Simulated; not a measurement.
All numbers below come from DFT PBE, scalar-relativistic, plane waves, PAW. All cells share a 420 eV cutoff and Γ-centred k meshes spaced at most about 0.3 Å⁻¹ (about 0.25 or finer for metals, 2π included). Cells run with spin keep no moment; the others have no spin polarisation.

All energies are static (0 K, no zero-point motion).

Problem. Which of these relaxed structures of TiGe₂ is the lowest in energy?
A.

```cif
data_structure
_symmetry_space_group_name_H-M 'Fm-3m'
_symmetry_Int_Tables_number 225
_cell_length_a 6.1824
_cell_length_b 6.1824
_cell_length_c 6.1824
_cell_angle_alpha 90.000
_cell_angle_beta 90.000
_cell_angle_gamma 90.000
_cell_volume 236.31
loop_
_atom_site_label
_atom_site_type_symbol
_atom_site_symmetry_multiplicity
_atom_site_Wyckoff_symbol
_atom_site_fract_x
_atom_site_fract_y
_atom_site_fract_z
_atom_site_occupancy
Ti1 Ti 4 a 0.00000 0.00000 0.00000 1
Ge1 Ge 8 c 0.25000 0.75000 0.75000 1
```

B.

```cif
data_structure
_symmetry_space_group_name_H-M 'P6/mmm'
_symmetry_Int_Tables_number 191
_cell_length_a 4.6541
_cell_length_b 4.6541
_cell_length_c 2.6799
_cell_angle_alpha 90.000
_cell_angle_beta 90.000
_cell_angle_gamma 120.000
_cell_volume 50.27
loop_
_atom_site_label
_atom_site_type_symbol
_atom_site_symmetry_multiplicity
_atom_site_Wyckoff_symbol
_atom_site_fract_x
_atom_site_fract_y
_atom_site_fract_z
_atom_site_occupancy
Ti1 Ti 1 b 0.00000 0.00000 0.50000 1
Ge1 Ge 2 c 0.66667 0.33333 0.00000 1
```

C.

```cif
data_structure
_symmetry_space_group_name_H-M 'P4_2/mnm'
_symmetry_Int_Tables_number 136
_cell_length_a 6.8919
_cell_length_b 6.8919
_cell_length_c 2.7673
_cell_angle_alpha 90.000
_cell_angle_beta 90.000
_cell_angle_gamma 90.000
_cell_volume 131.44
loop_
_atom_site_label
_atom_site_type_symbol
_atom_site_symmetry_multiplicity
_atom_site_Wyckoff_symbol
_atom_site_fract_x
_atom_site_fract_y
_atom_site_fract_z
_atom_site_occupancy
Ti1 Ti 2 a 0.00000 0.00000 0.00000 1
Ge1 Ge 4 f 0.26612 0.26612 0.00000 1
```

D.

```cif
data_structure
_symmetry_space_group_name_H-M 'P4/mmm'
_symmetry_Int_Tables_number 123
_cell_length_a 2.8992
_cell_length_b 2.8992
_cell_length_c 6.1696
_cell_angle_alpha 90.000
_cell_angle_beta 90.000
_cell_angle_gamma 90.000
_cell_volume 51.86
loop_
_atom_site_label
_atom_site_type_symbol
_atom_site_symmetry_multiplicity
_atom_site_Wyckoff_symbol
_atom_site_fract_x
_atom_site_fract_y
_atom_site_fract_z
_atom_site_occupancy
Ti1 Ti 1 a 0.00000 0.00000 0.00000 1
Ge1 Ge 2 h 0.50000 0.50000 0.29698 1
```

Solution. D. The next of these, B, lies 227 meV/atom higher. Forms: D P4/mmm; B P6/mmm; A fluorite type, Fm-3m; C P4_2/mnm. Counting Ge atoms around Ti (those within 1.25 times the shortest such distance or 1.15 times the sum of covalent radii): D has Ti 8; B has Ti 12; A has Ti 8; C has Ti 6. D holds Ge–Ge pairs (shortest 2.51 Å) (bonds between like non-metal atoms; other contacts aren't counted). All come from invented guesses. Shaken at random and relaxed again, D came back. The lowest form computed isn't among them: it has space group Fddd (No. 70), 16.2 Å³/atom, is reached from a cell as deposited in COD and lies 109 meV/atom below the best shown.

Cells without such a test can be saddle points. Some types were kept out of the candidates beforehand, so the set may lack a known form.
